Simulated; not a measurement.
**EuIrGe3**

Computed with an electronic-structure code (plane waves, PAW, 500 eV cutoff): r²SCAN, scalar-relativistic, collinear spin, Γ-centred 10×10×10 mesh, 0.05 eV Gaussian smearing. The datasets are the program's generated set soft_2.

```
CELL_PARAMETERS angstrom
-2.21305 2.21305 5.02439
2.21305 -2.21305 5.02439
2.21305 2.21305 -5.02439
ATOMIC_POSITIONS crystal
Eu 0.00210 0.00210 0.00000
Ge 0.24348 0.74348 0.50000
Ge 0.74348 0.24348 0.50000
Ge 0.58541 0.58541 0.00000
Ir 0.34813 0.34813 0.00000
```

The chain of runs began from a structure of the Materials Project database, expanded in volume; all values here are this work's own. Such entries can be computed or ordered models and not known phases.

Magnetic state: ferromagnetic, site spin moments Eu 6.74 μB.

Path: Γ–X–P–N–Γ–M–S | S0–Γ | X–R | G–M, with Γ = (0.000, 0.000, 0.000), X = (0.000, 0.000, 0.500), P = (0.250, 0.250, 0.250), N = (0.000, 0.500, 0.000), M = (0.500, 0.500, -0.500), S = (0.299, 0.701, -0.299), S0 = (-0.299, 0.299, 0.299), R = (-0.097, 0.097, 0.500), G = (0.500, 0.500, -0.097) in reciprocal vectors of the calculation's cell.

Question: Is it a metal or an insulator, and if it has a gap, where are the band edges on this path?

Answer: A metal: bands cross the Fermi level.

Bands as a text map, energy in eV from the Fermi level (dashes), each leg drawn with the same width, + spin up, o spin down, # both:
```
  5.57 |o#oo#######oooo#########o###o+oo o# oo#oo###oo#####o##########ooo#oo 
  5.14 |+++++############+ oooo++##++oo # o######   +oo#+#++#########+#+oo+##
  4.71 |######++       #+o++   o#+ o###o #+ +#o   ooo#+  o##+++##++++++o#oo+ 
  4.29 | #+++++#####++++o+oo###+ o#+ +o+ooo#oooooooo#+oo##  ######ooo ++oooo#
  3.86 |++ #o ##############+++oo#+++++o#o###+  o######+o+++##########  +####
  3.43 |  # +o#        +##o+ooo##+     ++#+#########+++#+         +##+#o +###
  3.00 |  +# ##oo        o+##o#++#o        o#####+     ##o  oooooo   # ####oo
  2.57 |o#o### ++##oo   o+oo#+###o+ooooooo###o##+   o##+o+oo++++++####o ++###
  2.14 |+o+        ++###+#+++#+  +o++++++#####+#####+   +o++          #ooo+##
  1.71 |#+  #             #       +##oo##+++#+   #       +##           +++#++
  1.29 |                   +         ++#     # ## ###                  # #+  
  0.86 |+                  o###+    ++#       #  #   +    ++            ##   
  0.43 |o#+#               ++++o####oo       #+   ##+o+  +#o           # +#  
  0.00 |+##+-----------++++oooo++++#++++++###--#+---o+#++#++---------+++#++##
 -0.43 |+++++++++++++++++##++++####++++++#++++++#++++#+###++++++++++++###++++
 -0.86 | ####           o++##### ++     o+      +#  o#####        ooo#o#+o   
 -1.29 |#++# ##oooooooo#+o#    #######o +     oooo##++# #+##o#####+++ #  +o  
 -1.71 |   ############o#+ o###+ +    +#  oo##++++ooo# #    ##########    +#o
 -2.14 |  ## ##oo#####+####+    ##o   # ##++  o######  +#   oo####+++       +
 -2.57 |####o o++ ############################+      ## ####++o##############
 -3.00 | o# +######oooo######## ###          ###    ######  #############+#  
 -3.43 |   ################    #               ##### ##     #########    #   
 -3.86 | ###o#+         #o #### o##o             #########o       +++####    
 -4.29 |#   #o           +# ####+  +#######o######  ##    +#           #####o
 -4.71 | ### +#####################   #####+##############  ########### o###+
 -5.14 |##                #      #####                 +####          ##+    
 -5.57 |  ###            #                                        o###       
 -6.00 |     #####o     #                                   ######+          
        Γ      X      P      N      Γ      M      SS       ΓX      RG       M
```

Without a U the 4f levels of Eu lie too near the Fermi level, so their share of the states there, and what hangs on it, is overstated. For elements this heavy, spin–orbit coupling would shift levels and gaps; it isn't included here. The run wasn't fully tested for a lower electronic state. Site moments are of spin, integrated over atomic spheres. Only parallel moments were tried, so the real magnetic order may be another.

Time and hardware: the run behind this (5 atoms in its input, 2 SCF iterations) took 4.8 min (wall time) on 4 threads of Arm Neoverse V1, with a peak memory of 2.4 GiB. Launch command: `dft run input.yaml --threads 4 --pin off --max-ram 7168MiB --backend cpu --events-out ev --progress --plain --runs-dir out`. The host was shared with other jobs. The program was a development build.
